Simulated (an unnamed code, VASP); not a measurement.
Two plane-wave programs on Al2O3

File INCAR:

```
  PREC = Accurate
  ENCUT = 600
  EDIFF = 1E-7
  ISMEAR = -1
  SIGMA = 0.05
  LREAL = F
  LASPH = T
  NELM = 100
  ALGO = Normal
  ISIF = 3
  LWAVE = F
  LCHARG = F
  GGA = RE
  IVDW = 12
  IBRION = 2
  NSW = 40
  EDIFFG = -0.01
```

Contents of KPOINTS:

```
Automatic mesh
0
Gamma
  5 5 5
```

Contents of POSCAR:

```
Al2O3
1.0
    2.3988000139      1.3849478338      4.4627087000
   -2.3988000139      1.3849478338      4.4627087000
    0.0000000000     -2.7698956675      4.4627087000
Al O
4 6
Direct
    0.6931981500      0.6931981500      0.6931981500
    0.3068018500      0.3068018500      0.3068018500
    0.5000000000      0.5000000000      0.5000000000
    0.0000000000      0.0000000000      0.0000000000
    0.1079725200      0.3960377100      0.7203614700
    0.2796385300      0.8920274800      0.6039622900
    0.6039622900      0.2796385300      0.8920274800
    0.3960377100      0.7203614700      0.1079725200
    0.7203614700      0.1079725200      0.3960377100
    0.8920274800      0.6039622900      0.2796385300
```

Contents of input.yaml:

```yaml
crystal:
  lattice:
    - [2.3988000139, 1.3849478338, 4.4627087]
    - [-2.3988000139, 1.3849478338, 4.4627087]
    - [0.0, -2.7698956675, 4.4627087]
  atoms:
    - { symbol: Al, position: [0.69319815, 0.69319815, 0.69319815] }
    - { symbol: Al, position: [0.30680185, 0.30680185, 0.30680185] }
    - { symbol: Al, position: [0.5, 0.5, 0.5] }
    - { symbol: Al, position: [0.0, 0.0, 0.0] }
    - { symbol: O, position: [0.10797252, 0.39603771, 0.72036147] }
    - { symbol: O, position: [0.27963853, 0.89202748, 0.60396229] }
    - { symbol: O, position: [0.60396229, 0.27963853, 0.89202748] }
    - { symbol: O, position: [0.39603771, 0.72036147, 0.10797252] }
    - { symbol: O, position: [0.72036147, 0.10797252, 0.39603771] }
    - { symbol: O, position: [0.89202748, 0.60396229, 0.27963853] }
hamiltonian:
  xc: revpbe
  pseudopotentials: { kind: paw }
  dispersion: d3bj
kpoints:
  mp_grid: { grid: [5, 5, 5] }
scf:
  occupations: { method: fermi_dirac, width: 0.05 }
output:
  forces: true
  stress: true
  eigenvalues: true
relax:
  f_tol: 0.01
  max_steps: 40
  cell: { stress_tol: 0.05 }
```

Measurements of this composition are mostly on another form, of space group No. 167.

Alike in both runs: task relaxation of cell and atoms; functional revPBE; dispersion D3(BJ); k mesh 5 × 5 × 5; occupations fermi-dirac, width 0.05 eV; no spin polarisation.

|  | VASP | unnamed code |
| --- | --- | --- |
| version | VASP 6.6.1 | unnamed code |
| potentials or method | VASP PAW PBE potentials, release 64 (Al, O) | unnamed-code PAW |
| plane-wave cutoff (eV) | 600 | 420 |
| valence electrons in the cell | 48 | 48 |

VASP gave:

* gap on the k mesh at the Fermi level, each at its own relaxed structure (eV): 6.04
* relaxed volume (Å³/atom): 8.95
* relaxed cell length with the largest relative difference (Å): 5.254
* energy change over the relaxation (meV/atom): -2

Q: What did the unnamed code give for the same quantities?

A: gap on the k mesh at the Fermi level, each at its own relaxed structure (eV): 6.01; relaxed volume (Å³/atom): 8.98; relaxed cell length with the largest relative difference (Å): 5.264; energy change over the relaxation (meV/atom): -3.

Caveats: the PAW data sets were made with another functional, which shifts forces and pressure a little (VASP); odd divisions of the mesh miss points on the zone boundary, where band edges often lie, so the gap on the mesh can be too wide (unnamed code); the plane-wave basis is chosen anew once the cell has moved, so the energies of steps on either side of that aren't comparable (unnamed code); the pressure holds a Pulay correction of +0.8 GPa for the finite cutoff (unnamed code); the PAW data sets come from PBE, with cores solved anew for the run's functional, which leaves a small shift of forces and pressure (unnamed code). A hybrid or GW would open this gap; revPBE tends to underestimate it.

Time and hardware:

- unnamed code: 12 s of wall time on 4 threads of an Arm Neoverse V1, started by `dft run input.yaml --threads 4 --pin off --max-ram 11264MiB --backend cpu --events-out ev --progress --plain --runs-dir out`.

Each time is that of a single run on a host shared with other jobs, which can slow it. The unnamed code's time covers its whole relaxation, of 9 steps. The unnamed code was a development build.
